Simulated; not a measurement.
The system is EuMn2P2.

```
Eu Mn P
1.0
     4.14300    0.00000    0.00000
    -2.07150    3.58794    0.00000
     0.00000    0.00000    7.03400
Eu Mn P
1 2 2
Cartesian
  0.0000 0.0000 0.0000
  2.0715 1.1960 2.6729
  0.0000 2.3920 4.3611
  2.0715 1.1960 5.2052
  0.0000 2.3920 1.8288
```

Base run:

| Property | Result |
| --- | --- |
| Program | unnamed code |
| Functional | PBEsol |
| Potentials or basis | built-in PAW |
| Cutoff | 420 eV (not typed: the program's choice for these potentials) |
| k mesh | 8 × 8 × 4 |
| Occupations | fermi-dirac, width 0.05 eV |
| Spin | collinear spin, ferromagnetic start |
| Starting moments | [7.0, 4.0, 4.0, 0.0, 0.0] μB |
| Hubbard terms | Eu f U = 1 eV, Mn d U = 1 eV |

Its results: band gap on the k mesh none (metal or under the smearing width); pressure -5.0 GPa; net moment 15.71 μB per cell; site moments Eu +6.74; Mn +3.95; P -0.03 μB; largest force 0.327 eV/Å.

Question: The run is repeated on the same cell with these changes: hubbard terms from Eu f U = 1 eV, Mn d U = 1 eV to Eu f U = 5 eV, Mn d U = 5 eV. What comes out?

Answer: Band gap on the k mesh none (metal or under the smearing width); pressure 3.1 GPa; net moment 16.84 μB per cell; site moments Eu +6.89; Mn +4.36; P -0.04 μB; largest force 0.628 eV/Å.

Caveats: the magnetic or orbital state may not be the lowest; spin-orbit coupling is left out, which moves the levels of the heavy elements; only a ferromagnetic start was run, and an antiferromagnetic order may lie lower in energy; the PAW data sets come from PBE, with cores solved anew for the run's functional, which leaves a small shift of forces and pressure.

Run times: of two timed runs behind this (PBEsol+U band structure; inputs of 5 atoms), the shorter took 15 s of wall time and the longer 17 s, on 2 threads of Intel Xeon 6975P-C (Granite Rapids). Launch command: `dft run input.yaml --threads 2 --pin off --max-ram 5632MiB --backend cpu --events-out ev --progress --plain --runs-dir out`. The hosts were shared, so the times are rough. The program was a development build.
